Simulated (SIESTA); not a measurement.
CrPd2O2 in SIESTA: the effect of pseudo set

CrPd2O2, a slab with vacuum:

```xyz
5
Lattice="2.9441 0.0000 0.0000 -1.4721 2.5497 0.0000 0.0000 0.0000 21.0194" Properties=species:S:1:pos:R:3 pbc="T T T"
Pd    1.4721    0.8499    7.5000
O     1.4721    0.8499    9.5103
Cr    0.0000    0.0000   10.5097
O     0.0000    1.6998   11.5091
Pd    0.0000    1.6998   13.5194
```

Alike in all runs:

- Program: SIESTA 5.4.2
- Task: single point
- Functional: PBE
- Basis: DZP (energy shift 0.003 Ry; two zetas on semicore shells)
- Grid cutoff: 800 Ry
- Energy shift: 0.003 Ry
- k mesh: 10 × 10 × 1
- Occupations: fermi-dirac, width 0.05 eV
- Spin: collinear spin, ferromagnetic start
- Starting moments: [0.0, 0.0, 3.0, 0.0, 0.0] μB

**Question.** One run gave: largest force 1.08 eV/Å; work function 3.02 eV. Which pseudo set did it use?
A. PseudoDojo 0.4 stringent
B. unnamed-code NC
C. SG15 1.2
D. PseudoDojo 0.4 standard
E. PseudoDojo 0.5 standard

**Answer.** C.

```tsv
pseudo set	largest force (eV/Å)	work function (eV)
PseudoDojo 0.4 standard	0.96	4.64
PseudoDojo 0.4 stringent	0.96	4.65
PseudoDojo 0.5 standard	0.96	4.64
SG15 1.2	1.08	3.02
SPMS 1.0	1.01	4.19
unnamed-code NC	1.00	4.66
```

Caveats: only a ferromagnetic start was run, and an antiferromagnetic order may lie lower in energy.

Timing: 6 timed runs behind this (PBE single point; inputs of 5 atoms) needed 2.4 to 5.7 min of wall time each (median 5.3 min), on one thread of Arm Neoverse V1. Launch command of the longest: `siesta CrPd2O2.fdf > CrPd2O2.out 2>&1`. The hosts were shared, so the times are rough.
